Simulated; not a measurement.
## What a change of settings does to a run on LaMg3

The cell is the one relaxed in the Materials Project (mp-2306), not relaxed further here; entries there can be hypothetical.

First run: DFT, LDA, PAW with the program's default frozen-core files, scalar-relativistic.

Command: `dft run input.yaml --threads 1 --pin off --max-ram 4096MiB --backend cpu --events-out ev --progress --plain --runs-dir out` The run took 25 s on 1 thread of Intel(R) Xeon(R) 6975P-C (Granite Rapids) (shared host).

```yaml
crystal:
  lattice:
    - [-2.640440075, 2.640440075, 3.74527102]
    - [2.640440075, -2.640440075, 3.74527102]
    - [2.640440075, 2.640440075, -3.74527102]
  atoms:
    - { symbol: La, position: [0.0, 0.0, 0.0] }
    - { symbol: Mg, position: [0.5, 0.5, 0.0] }
    - { symbol: Mg, position: [0.25, 0.75, 0.5] }
    - { symbol: Mg, position: [0.75, 0.25, 0.5] }
kpoints:
  mp_grid: { grid: [9, 9, 9] }
  band_path:
    path:
      - [0.0, 0.0, 0.0]
      - [0.0, 0.0, 0.5]
      - [0.25, 0.25, 0.25]
      - [0.0, 0.5, 0.0]
      - [0.0, 0.0, 0.0]
      - [0.5, 0.5, -0.5]
      - [0.3742585094, 0.6257414906, -0.3742585094]
      - [-0.3742585094, 0.3742585094, 0.3742585094]
      - [0.0, 0.0, 0.0]
    npoints: 14
scf:
  occupations: { method: fermi_dirac, width: 0.05 }
hamiltonian:
  xc: lda
  pseudopotentials: { kind: paw }
output:
  forces: true
  stress: true
  eigenvalues: true
  efg: { contact_densities: true }
  populations: true
  bader: true
  dos: { projected: true, de: 0.2, e_range: [-14, 8] }
  write_density: true
  write_potential: true
  elf: true
  volumetric_format: npy
```

Result: converged; pressure -2.16 GPa; 7 SCF iterations.

No spin–orbit coupling, which matters for the heavy atoms here.

The input is then changed:

```diff
@@ -10,5 +10,5 @@
     - { symbol: Mg, position: [0.75, 0.25, 0.5] }
 kpoints:
-  mp_grid: { grid: [9, 9, 9] }
+  mp_grid: { grid: [3, 3, 3] }
   band_path:
     path:
@@ -24,5 +24,5 @@
     npoints: 14
 scf:
-  occupations: { method: fermi_dirac, width: 0.05 }
+  occupations: { method: tetrahedron }
 hamiltonian:
   xc: lda
@@ -34,6 +34,4 @@
   efg: { contact_densities: true }
   populations: true
-  bader: true
-  dos: { projected: true, de: 0.2, e_range: [-14, 8] }
   write_density: true
   write_potential: true
```

Predict the outcome of the changed run.

It converged; energy at zero smearing +21.2 meV/atom from the first run; pressure -2.04 GPa; 6 SCF iterations.

The results part of its log:

```
SCF 1 converged in 6 iterations: F = -11781.329173 eV  dr2 = 2.22e-8
  greatest PAW one-centre occupation: 1.000 electrons in one spin orbital (limit 2), on the Mg atom at site 3 (counted from 0), in its partial waves of l = 1
NSCF: frozen V_eff on 113 k-points
SCF converged after 6 iterations
Stability not checked: this state was not tested for a lower state beside it, because cold or Methfessel-Paxton smearing, or corrected tetrahedra, fill the levels in a way that the test cannot read (fill_not_monotonic; see scf.lower_state_search)
Free energy (F): -11781.329173 eV
Harris-Foulkes:  -11781.329173 eV  (|F-HF|=7.02e-9)
Internal energy: -11781.327506 eV  (E = F + TS)
E sigma→0 (E₀):  -11781.329173 eV
Entropy (-TS):   -0.001667 eV (-0.417 meV/atom)
Fermi energy:    7.176524 eV
--- Per-component energies (eV) ---
  E_band       = -1098.585589
  E_kinetic    = 418.447574
  E_local      = -5224.569620  (includes V_loc(G=0)·N_el)
  E_nonlocal   = 387.914780
  E_hartree    = 1864.761508
  E_xc         = -223.013428
  E_vxc        = -257.462546  (∫ρ·V_xc dr)
  E_paw        = -6057.083256  (= ΣΔE_a)
  E_vpaw       = -152.433323  (= ΣTr[D̂ρ^β])
  E_aug_tail   = 0.000002  (compensation charges beyond the density's cutoff)
  E_ewald      = -2948.559220
  E_core_change = 0.774154  (= ΣΔE_core)
  E_smearing   = -0.001667  (= −TS)
  E_closure    = -0.000000  (closes the sum)
  Σ components = -11781.329173   (vs F -11781.329173, Δ=0.00e0)
--- Forces (eV/Å), atoms counted from 1 ---
  atom   1  La     0.00000000    -0.00000000     0.00000000
  atom   2  Mg     0.00000000     0.00000000    -0.00000000
  atom   3  Mg     0.00000000     0.00000000     0.00000000
  atom   4  Mg     0.00000000     0.00000000     0.00000000
  max |Σ_I F_I| component: 3.79e-29 eV/Å
--- Stress (GPa, compression-positive) ---
       -2.002791      -0.000000       0.000000
       -0.000000      -2.002791      -0.000000
        0.000000       0.000000      -2.126713
  P = ⅓ Tr σ = -2.0441 GPa (-20.441 kbar)
--- PAW observables at the nuclei: V_zz in 10²¹ V/m², potentials from the cell's mean, atoms counted from 1 ---
  atom   1  La V_zz =    +0.163611   η = 0.0000   by run symmetry: allowed
            electrostatic potential = -9870.515717 V   contact ρ = 2238448.710344 e/Å³
  atom   2  Mg V_zz =    +0.012137   η = 0.0000   by run symmetry: allowed
            electrostatic potential = -1101.049928 V   contact ρ = 7716.538044 e/Å³
  atom   3  Mg V_zz =    +0.009213   η = 0.0000   by run symmetry: allowed
            electrostatic potential = -1101.290236 V   contact ρ = 7719.280326 e/Å³
  atom   4  Mg V_zz =    +0.009213   η = 0.0000   by run symmetry: allowed
            electrostatic potential = -1101.290236 V   contact ρ = 7719.280326 e/Å³
--- Band table (eV; the first three rows and the last of 6) ---
  k-point 0: bands = ["-67.7706", "-67.6729", "-67.6726", "-35.1943", "-35.1943", "-35.1943", "-35.1019", "-35.1018", "-35.1018", "-35.0995", "-35.0993", "-35.0993", "-25.6337", "-9.3002", "-9.2981", "-9.2981", "1.5396", "6.4944", "6.4949", "6.4949", "8.0329", "8.0919", "8.1066", "8.3686", "8.3770", "8.3770"]
  k-point 1: bands = ["-67.7706", "-67.6728", "-67.6727", "-35.1945", "-35.1945", "-35.1941", "-35.1016", "-35.1016", "-35.1015", "-35.0998", "-35.0995", "-35.0993", "-25.6310", "-9.3527", "-9.3193", "-9.3176", "2.8883", "5.2212", "5.4331", "6.7934", "6.8028", "8.5957", "8.7375", "8.7794", "8.7804", "8.8599"]
  k-point 2: bands = ["-67.7706", "-67.6728", "-67.6727", "-35.1944", "-35.1944", "-35.1942", "-35.1012", "-35.1011", "-35.1010", "-35.1003", "-35.0999", "-35.0998", "-25.6317", "-9.3551", "-9.3070", "-9.3054", "2.5822", "4.8110", "6.4615", "6.4712", "7.8235", "7.8713", "7.8740", "8.7419", "8.8527", "8.8545"]
  k-point 5: bands = ["-67.7706", "-67.6727", "-67.6727", "-35.1945", "-35.1944", "-35.1942", "-35.1021", "-35.1012", "-35.1009", "-35.1000", "-35.0998", "-35.0994", "-25.6303", "-9.3499", "-9.3477", "-9.3150", "3.9442", "4.5697", "4.7298", "6.7330", "7.0008", "7.9975", "8.7448", "8.7917", "8.8427", "8.8704"]
--- Löwdin populations: 4 sites ---
  site symbol       q [e]
     0     La     12.7171
     1     Mg      8.9966
     2     Mg      9.0536
     3     Mg      9.0536
  spilling = 0.028758 (of n_electrons = 41.000000)
```
